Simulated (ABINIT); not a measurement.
# TePd (P6_3/mmc) in ABINIT: convergence with pawecutdg

Aim: find how far pawecutdg must go before the results for TePd settle, at PBEsol. This setting moves, with any that are tied to it; all else stays.

Everything below comes from runs of ABINIT 10.8.3 (patched build). Logs are shortened: lines on timing, memory, paths and dates and some standing lists are left out, and cuts for length are marked. The log counts tension as positive stress, the text compression.

**1. The crystal as given**

It takes space group P6_3/mmc (No. 194, hexagonal). Conventional cell: a = 4.152 Å, b = 4.152 Å, c = 5.672 Å, α = 90.00°, β = 90.00°, γ = 120.00°. Around Te (site symmetry -6m2) lie 6 Pd at 2.79 Å. Pd (site symmetry -3m) is surrounded by 6 Te at 2.79 Å and 2 Pd at 2.84 Å.

**2. With pawecutdg 22 Ha**

Input file run.abi:

```
# Pseudopotentials
pp_dirpath "./"
pseudos "Te.GGA_PBE-JTH.xml, Pd.GGA_PBE-JTH.xml"

# Structure
acell 3*1.0 Angstrom
rprim
     4.1521000000     0.0000000000     0.0000000000
    -2.0760500000     3.5958240791     0.0000000000
     0.0000000000     0.0000000000     5.6719000000
ntypat 2
znucl 52 46
natom 4
typat 1 1 2 2
xred
     0.6666666667     0.3333333333     0.7500000000
     0.3333333333     0.6666666667     0.2500000000
     0.0000000000     0.0000000000     0.5000000000
     0.0000000000     0.0000000000     0.0000000000

# Plane-wave basis
ecut 22.0
pawecutdg 22.0
pawxcdev 0

# k points
kptopt 1
ngkpt 7 7 5
nshiftk 1
shiftk 0.0 0.0 0.0

# Exchange and correlation
ixc -116133

# Bands and occupations
nband 29
occopt 7
tsmear 0.1 eV

# SCF cycle
nstep 100
tolvrs 1.0e-9

# Output
iomode 3
prtwf 0
prtden 0
prteig 0
prtebands 0
enunit 2
```

Potentials or basis: JTH PAW PBE v2.0.

Command:

```sh
abinit run.abi > log 2>&1
```

It took 2.9 min on 1 thread of Arm Neoverse V1, shared host; peak memory 0.16 GiB.

The run converged. Its results:

* Free energy: -7464.5723 eV
* Pressure: 0.3 GPa
* Band gap on the k mesh: none (metal or under the smearing width)
* Valence electrons inside the program's atomic spheres: Te 3.07; Pd 16.93

**3. With pawecutdg 26.4**

run.abi: that of step 2 with these lines changed.

```diff
@@ -22,3 +22,3 @@
 ecut 22.0
-pawecutdg 22.0
+pawecutdg 26.4
 pawxcdev 0
```

Potentials or basis: JTH PAW PBE v2.0.

Command:

```sh
abinit run.abi > log 2>&1
```

Run time: 3 min. Hardware: 1 thread of Arm Neoverse V1, shared host; peak memory 0.17 GiB.

The run converged. Its results:

```yaml
Free_energy: -7464.5724 eV
Pressure: 0.3 GPa
Band_gap_on_the_k_mesh: none (metal or under the smearing width)
Valence_electrons_inside_the_program's_atomic_spheres: Te 3.08; Pd 16.96
```

**4. With pawecutdg 33**

run.abi: that of step 3 with these lines changed.

```diff
@@ -22,3 +22,3 @@
 ecut 22.0
-pawecutdg 26.4
+pawecutdg 33.0
 pawxcdev 0
```

Command:

```sh
abinit run.abi > log 2>&1
```

Wall time 3 min (1 thread of Arm Neoverse V1, shared host); peak memory 0.18 GiB.

Results (log left out):

- Free energy: -7464.5721 eV
- Pressure: 0.3 GPa
- Band gap on the k mesh: none (metal or under the smearing width)
- Valence electrons inside the program's atomic spheres: Te 3.06; Pd 16.95

**5. With pawecutdg 39.6**

run.abi: that of step 4 with these lines changed.

```diff
@@ -22,3 +22,3 @@
 ecut 22.0
-pawecutdg 33.0
+pawecutdg 39.6
 pawxcdev 0
```

Command:

```sh
abinit run.abi > log 2>&1
```

Run time: 3.1 min. Hardware: 1 thread of Arm Neoverse V1, shared host; peak memory 0.19 GiB.

The run converged. Its results:

```
Free energy                                           : -7464.5722 eV
Pressure                                              : 0.4 GPa
Band gap on the k mesh                                : none (metal or under the smearing width)
Valence electrons inside the program's atomic spheres : Te 3.07; Pd 16.95
```

**6. With pawecutdg 48.4**

run.abi: that of step 5 with these lines changed.

```diff
@@ -22,3 +22,3 @@
 ecut 22.0
-pawecutdg 39.6
+pawecutdg 48.4
 pawxcdev 0
```

Potentials or basis: JTH PAW PBE v2.0.

Command:

```sh
abinit run.abi > log 2>&1
```

Wall time 3.1 min (1 thread of Arm Neoverse V1, shared host); peak memory 0.21 GiB.

Results (log left out):

```
Free energy                                           : -7464.5720 eV
Pressure                                              : 0.3 GPa
Band gap on the k mesh                                : none (metal or under the smearing width)
Valence electrons inside the program's atomic spheres : Te 3.08; Pd 16.96
```

**7. With pawecutdg 59.4**

run.abi: that of step 6 with these lines changed.

```diff
@@ -22,3 +22,3 @@
 ecut 22.0
-pawecutdg 48.4
+pawecutdg 59.4
 pawxcdev 0
```

Command:

```sh
abinit run.abi > log 2>&1
```

Run time: 3.1 min. Hardware: 1 thread of Arm Neoverse V1, shared host; peak memory 0.26 GiB.

It converged, with:

* Free energy: -7464.5719 eV
* Pressure: 0.3 GPa
* Band gap on the k mesh: none (metal or under the smearing width)
* Valence electrons inside the program's atomic spheres: Te 3.08; Pd 16.95

**8. With pawecutdg 72.6**

run.abi: that of step 7 with these lines changed.

```diff
@@ -22,3 +22,3 @@
 ecut 22.0
-pawecutdg 59.4
+pawecutdg 72.6
 pawxcdev 0
```

Potentials or basis: JTH PAW PBE v2.0.

Command:

```sh
abinit run.abi > log 2>&1
```

run.abo:

```text
.Version 10.8.3 of ABINIT
 Symmetries : space group P6_3/m m c (#194); Bravais hP (primitive hexag.)
================================================================================
 Values of the parameters that define the memory need of the present run
     intxc =       0    ionmov =       0      iscf =      17    lmnmax =      18
     lnmax =       6     mgfft =      48  mpssoang =       3    mqgrid =    4112
     natom =       4  nloc_mem =       2    nspden =       1   nspinor =       1
    nsppol =       1      nsym =      24    n1xccc =       1    ntypat =       2
    occopt =       7   xclevel =       2
       mpw =        2835          nfft =       62208          nkpt =          24
 PAW method is used; the additional fine FFT grid is defined by:
   mgfftf=        90    nfftf =    368640
================================================================================
================================================================================

--------------------------------------------------------------------------------
------------- Echo of variables that govern the present computation ------------
--------------------------------------------------------------------------------
 -outvars: echo values of preprocessed input variables --------
            acell      1.8897261259E+00  1.8897261259E+00  1.8897261259E+00 Bohr
              amu      1.27600000E+02  1.06420000E+02
             ecut      2.20000000E+01 Hartree
           enunit           2
              ixc     -116133
         kptrlatt        7    0    0      0    7    0      0    0    5
          kptrlen      5.35916881E+01
            natom           4
            nband          29
            ngfft          36      36      48
          ngfftdg          64      64      90
             nkpt          24
            nstep         100
             nsym          24
           ntypat           2
           occopt           7
        pawecutdg      7.26000000E+01 Hartree
         pawxcdev           0
           prtden           0
        prtebands           0
           prteig           0
            prtwf           0
            rprim      4.1521000000E+00  0.0000000000E+00  0.0000000000E+00
                      -2.0760500000E+00  3.5958240791E+00  0.0000000000E+00
                       0.0000000000E+00  0.0000000000E+00  5.6719000000E+00
          spgroup         194
           tolvrs      1.00000000E-09
           tsmear      3.67493222E-03 Hartree
            typat      1  1  2  2
           useylm           1
           xangst      2.0760500000E+00  1.1986080264E+00  4.2539250000E+00
                       1.0532755972E-17  2.3972160527E+00  1.4179750000E+00
                      -3.0731713470E-16 -1.3307222284E-16  2.8359500000E+00
                      -3.0731713470E-16 -1.3307222284E-16  0.0000000000E+00
            xcart      3.9231659237E+00  2.2650409021E+00  8.0387532102E+00
                       1.9904024139E-17  4.5300818043E+00  2.6795844034E+00
                      -5.8074521839E-16 -2.5147005613E-16  5.3591688068E+00
                      -5.8074521839E-16 -2.5147005613E-16  0.0000000000E+00
             xred      6.6666666667E-01  3.3333333333E-01  7.5000000000E-01
                       3.3333333333E-01  6.6666666667E-01  2.5000000000E-01
                      -9.2518585385E-17 -3.7007434154E-17  5.0000000000E-01
                      -9.2518585385E-17 -3.7007434154E-17  0.0000000000E+00
            znucl       52.00000   46.00000

================================================================================

 chkinp: Checking input parameters for consistency.

================================================================================
== DATASET  1 ==================================================================

--- !DatasetInfo
iteration_state: {dtset: 1, }
[... 145 lines left out ...]
    3     -0.00000000000000    -0.00000000000000     2.83595000000000
    4     -0.00000000000000    -0.00000000000000     0.00000000000000

 cartesian forces (hartree/bohr) at end:
    1     -0.00000000000000     0.00000000000000    -0.00000000000000
    2      0.00000000000000    -0.00000000000000    -0.00000000000000
    3     -0.00000000000000    -0.00000000000000    -0.00000000000000
    4     -0.00000000000000    -0.00000000000000    -0.00000000000000
 frms,max,avg= 4.4303378E-29 1.2011037E-28   0.000E+00  0.000E+00  0.000E+00 h/b

 cartesian forces (eV/Angstrom) at end:
    1     -0.00000000000000     0.00000000000000    -0.00000000000000
    2      0.00000000000000    -0.00000000000000    -0.00000000000000
    3     -0.00000000000000    -0.00000000000000    -0.00000000000000
    4     -0.00000000000000    -0.00000000000000    -0.00000000000000
 frms,max,avg= 2.2781713E-27 6.1763236E-27   0.000E+00  0.000E+00  0.000E+00 e/A
 length scales=  1.889726125908  1.889726125908  1.889726125908 bohr
              =  1.000000000000  1.000000000000  1.000000000000 angstroms
 Fermi (or HOMO) energy (hartree) =  -0.02254   Average Vxc (hartree)=  -0.40814
 Eigenvalues (hartree) for nkpt=  24  k points:
 kpt#   1, nband= 29, wtk=  0.00408, kpt=  0.0000  0.0000  0.0000 (reduced coord)
  -3.13284   -3.13238   -1.87728   -1.87574   -1.87574   -1.87516   -1.87516   -1.87130
  -0.52201   -0.43425   -0.26522   -0.22497   -0.22497   -0.18961   -0.15946   -0.15946
  -0.14331   -0.14331   -0.10286   -0.10286   -0.06552   -0.06552   -0.03379   -0.00721
   0.04093    0.04093    0.05992    0.09607    0.16947
      occupation numbers for kpt#   1
   2.00000    2.00000    2.00000    2.00000    2.00000    2.00000    2.00000    2.00000
   2.00000    2.00000    2.00000    2.00000    2.00000    2.00000    2.00000    2.00000
   2.00000    2.00000    2.00000    2.00000    2.00000    2.00000    1.99998    0.00000
   0.00000    0.00000    0.00000    0.00000    0.00000
 prteigrs : prtvol=0 or 1, do not print more k-points.

 Fermi (or HOMO) energy (eV) =  -0.61339   Average Vxc (eV)= -11.10606
 Eigenvalues (   eV  ) for nkpt=  24  k points:
 kpt#   1, nband= 29, wtk=  0.00408, kpt=  0.0000  0.0000  0.0000 (reduced coord)
 -85.24886  -85.23645  -51.08327  -51.04140  -51.04140  -51.02563  -51.02563  -50.92063
 -14.20467  -11.81667   -7.21712   -6.12175   -6.12175   -5.15960   -4.33926   -4.33926
  -3.89965   -3.89965   -2.79903   -2.79903   -1.78285   -1.78285   -0.91944   -0.19615
   1.11378    1.11378    1.63053    2.61412    4.61143
 prteigrs : prtvol=0 or 1, do not print more k-points.

--- !EnergyTerms
iteration_state     : {dtset: 1, }
comment             : Components of total free energy in Hartree
kinetic             :  3.12801380649283E+01
hartree             :  6.22466077474808E+01
xc                  : -1.65801038224849E+01
Ewald energy        : -1.75437857170690E+02
psp_core            :  2.61559498282461E+01
local_psp           : -1.79894180079297E+02
PAW spherical_terms : -2.20881510949593E+01
internal            : -2.74317596526776E+02
'-kT*entropy'       : -3.49496548211043E-04
total_energy        : -2.74317946023324E+02
total_energy_eV     : -7.46457158344485E+03
...

--- !EnergyTermsDC
iteration_state     : {dtset: 1, }
comment             : '"Double-counting" decomposition of free energy'
band_energy         : -4.10402473111358E+01
Ewald energy        : -1.75437857170690E+02
psp_core            :  2.61559498282461E+01
xc_dc               : -6.29502965269749E+01
PAW spherical_terms : -2.10451541000973E+01
internal            : -2.74317605280652E+02
'-kT*entropy'       : -3.49496548211043E-04
total_energy_dc     : -2.74317954777200E+02
total_energy_dc_eV  : -7.46457182164994E+03
...

--- !EnergyTermsWithPAWCore
iteration_state     : {dtset: 1, }
comment             : 'Components of total free energy, including PAW core contributions'
Total energy        : -2.36707064873352E+04
Total energy DC     : -2.36707064960891E+04
Total energy (eV)   : -6.44112736942127E+05
Total energy DC (eV): -6.44112737180332E+05
...

 Cartesian components of stress tensor (hartree/bohr^3)
  sigma(1 1)= -2.40075132E-05  sigma(3 2)=  0.00000000E+00
  sigma(2 2)= -2.40075144E-05  sigma(3 1)=  0.00000000E+00
  sigma(3 3)=  1.29373174E-05  sigma(2 1)=  0.00000000E+00

-Cartesian components of stress tensor (GPa)         [Pressure=  3.4401E-01 GPa]
- sigma(1 1)= -7.06325425E-01  sigma(3 2)=  0.00000000E+00
- sigma(2 2)= -7.06325460E-01  sigma(3 1)=  0.00000000E+00
- sigma(3 3)=  3.80629019E-01  sigma(2 1)=  0.00000000E+00

== END DATASET(S) ==============================================================
================================================================================

 -outvars: echo values of variables after computation  --------
            acell      1.8897261259E+00  1.8897261259E+00  1.8897261259E+00 Bohr
           etotal     -2.7431795478E+02
            fcart     -8.5793122045E-29  2.9719609264E-29 -0.0000000000E+00
                       1.2011037086E-28 -9.9065364213E-30 -0.0000000000E+00
                      -1.7158624409E-29 -9.9065364213E-30 -0.0000000000E+00
                      -1.7158624409E-29 -9.9065364213E-30 -0.0000000000E+00
            rprim      4.1521000000E+00  0.0000000000E+00  0.0000000000E+00
                      -2.0760500000E+00  3.5958240791E+00  0.0000000000E+00
                       0.0000000000E+00  0.0000000000E+00  5.6719000000E+00
           strten     -2.4007513238E-05 -2.4007514424E-05  1.2937317409E-05
                       0.0000000000E+00  0.0000000000E+00  0.0000000000E+00
           xangst      2.0760500000E+00  1.1986080264E+00  4.2539250000E+00
                       1.0532755972E-17  2.3972160527E+00  1.4179750000E+00
                      -3.0731713470E-16 -1.3307222284E-16  2.8359500000E+00
                      -3.0731713470E-16 -1.3307222284E-16  0.0000000000E+00
             xred      6.6666666667E-01  3.3333333333E-01  7.5000000000E-01
                       3.3333333333E-01  6.6666666667E-01  2.5000000000E-01
                      -9.2518585385E-17 -3.7007434154E-17  5.0000000000E-01
                      -9.2518585385E-17 -3.7007434154E-17  0.0000000000E+00
 Calculation completed.
```

It took 3.2 min on 1 thread of Arm Neoverse V1, shared host; peak memory 0.29 GiB.

What came out:

```yaml
Free_energy: -7464.5718 eV
Pressure: 0.3 GPa
Band_gap_on_the_k_mesh: none (metal or under the smearing width)
Valence_electrons_inside_the_program's_atomic_spheres: Te 3.07; Pd 16.95
```

**9. The series at a glance**

| pawecutdg | energy less the tightest run, at zero smearing (meV/atom) | SCF cycles | CPU time (s) | peak memory (GiB) |
| --- | --- | --- | --- | --- |
| 22 Ha | -0.12 | 24 | 170 | 0.16 |
| 26.4 | -0.15 | 25 | 180 | 0.17 |
| 33 | -0.06 | 25 | 180 | 0.18 |
| 39.6 | -0.08 | 26 | 180 | 0.19 |
| 48.4 | -0.04 | 26 | 180 | 0.21 |
| 59.4 | -0.01 | 26 | 190 | 0.26 |
| 72.6 | 0.00 | 26 | 190 | 0.29 |

Against the tightest run, the energy stays within 1 meV/atom from 22 Ha on. The tightest run that finished is the yardstick and may itself not be fully converged.

Caveats: the PAW data sets were made with another functional, which shifts forces and pressure a little.
